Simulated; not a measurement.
**Y$_{3}$Mg: energy from the work of forces and stress**

```xyz
4
Lattice="0.0000 3.9185 3.9185 3.9185 0.0000 3.9185 3.9185 3.9185 0.0000" Properties=species:S:1:pos:R:3 pbc="T T T"
Y     3.9185    3.9185    3.9185
Y     1.9593    1.9593    1.9593
Y     5.8778    5.8778    5.8778
Mg    0.0000    0.0000    0.0000
```

The calculation used an electronic-structure code, DFT PBE, scalar-relativistic, plane waves, PAW.

Plane waves to 420 eV, a k mesh through Γ of 10×10×10 on the computed 4-atom cell and Gaussian smearing (0.10 eV); no spin polarisation.

At the start the stress (GPa, compression positive, xx yy zz yz xz xy) is -0.09 -0.09 -0.09 0.00 0.00 0.00 and all forces are under 0.005 eV/Å. Each variant moves atoms by u and then strains the cell by ε, so an atom ends at (r + u)(1 + ε); shears are tensor components, each standing twice in ε. The starting volume is 120.34 Å³.

Variant 1: strain (xx yy zz yz xz xy, %) 2.36 2.36 2.36 0.00 0.00 0.00. There the stress is -2.50 -2.50 -2.50 0.00 0.00 0.00 GPa.

Variant 2: strain (xx yy zz yz xz xy, %) 3.87 3.87 3.87 0.00 0.00 0.00. There the stress is -3.72 -3.72 -3.72 0.00 0.00 0.00 GPa.

Variant 3: strain (xx yy zz yz xz xy, %) 2.15 2.15 2.15 0.00 0.00 0.00. There the stress is -2.31 -2.31 -2.31 0.00 0.00 0.00 GPa.

Variant 4: strain (xx yy zz yz xz xy, %) 3.71 3.71 3.71 0.00 0.00 0.00. There the stress is -3.61 -3.61 -3.61 0.00 0.00 0.00 GPa.

**Question.** Estimate each change of free energy from forces and stresses by the trapezoid rule along the path (r + tu)(1 + tε), t from 0 to 1, and compare with the computed change.

**Answer.** The derivative of the energy along the path is −F·u(1 + tε) for the atoms and −V σ(1 + tε)⁻¹ : ε for the cell, with F, σ and V taken at t (σ positive in compression; 1 eV/Å³ = 160.2 GPa). Averaging t = 0 and t = 1 gives, in meV per atom:
```json
{"variant": "1", "work on atoms": "0.0", "work on cell": "18.0", "sum": "18.0", "computed": "18.5"}
{"variant": "2", "work on atoms": "0.0", "work on cell": "44.8", "sum": "44.8", "computed": "46.7"}
{"variant": "3", "work on atoms": "0.0", "work on cell": "15.2", "sum": "15.2", "computed": "15.5"}
{"variant": "4", "work on atoms": "0.0", "work on cell": "41.6", "sum": "41.6", "computed": "43.3"}
```

The rule is exact for a quadratic energy surface and overshoots a term ct³ by c/2, so the difference between the last two columns measures the net anharmonic part along the path (terms of opposite sign can cancel, and the finite basis adds a little): 2 to 4 % here.

Timing: 5 timed runs behind this (PBE single point; inputs of 4 atoms) took 7.8 to 8.8 s of wall time each (median 7.9 s), on one thread (processor not recorded). The program was a development build.
